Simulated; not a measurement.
GaAs:

```
As Ga
1.0
     3.99359    0.00000    0.00000
    -1.99680    3.45855    0.00000
     0.00000    0.00000    6.58611
As Ga
2 2
Direct
  0.66667 0.33333 0.87402
  0.33333 0.66667 0.37402
  0.66667 0.33333 0.49998
  0.33333 0.66667 0.99998
```

Measurements of this composition are mostly on another form, of space group No. 216.

| Property | Result |
| --- | --- |
| Program | unnamed code |
| Task | single point |
| Functional | PBE |
| Potentials or basis | built-in PAW |
| Cutoff | 420 eV (not typed: the program's choice for these potentials) |
| k mesh | 8 × 8 × 4 |
| Occupations | fermi-dirac, width 0.05 eV |
| Spin | no spin polarisation |

On this cell: pressure 2.7 GPa; largest force 0.014 eV/Å; band gap on the k mesh 0.47 eV, direct.

The same run follows on a disturbed copy (atoms moved at random, drawn with an rms of 0.05 Å):

```
As Ga
1.0
     3.99359    0.00000    0.00000
    -1.99680    3.45855    0.00000
     0.00000    0.00000    6.58611
As Ga
2 2
Cartesian
  1.9838 1.1890 5.7393
  -0.0518 2.2947 2.4608
  2.0170 1.1452 3.2899
  0.0169 2.2973 6.6298
```

Problem. What does the disturbed cell give?

Solution. The energy moves by +13.0 meV/atom; pressure 2.9 GPa; largest force 0.715 eV/Å; band gap on the k mesh 0.33 eV, direct.

Forces in eV/Å, atoms in the order of the input:
```
As   0.284 -0.371  0.304
As   0.675  0.087  0.198
Ga  -0.659 -0.060  0.049
Ga  -0.299  0.344 -0.551
```

Stress tensor (GPa, compression positive):
```
 3.07  0.57 -0.97
 0.57  1.89  0.27
-0.97  0.27  3.63
```

A k mesh can miss the band edges.

Timing: of two timed runs behind this (PBE single point; inputs of 4 atoms), the shorter took 7.7 s of wall time and the longer 54 s, on one thread of Intel Xeon at 2.3 GHz. Launch command: `dft run input.yaml --threads 1 --pin off --max-ram 3584MiB --backend cpu --events-out ev --progress --plain --runs-dir out`. The hosts were shared, so the times are rough. The program was a development build.
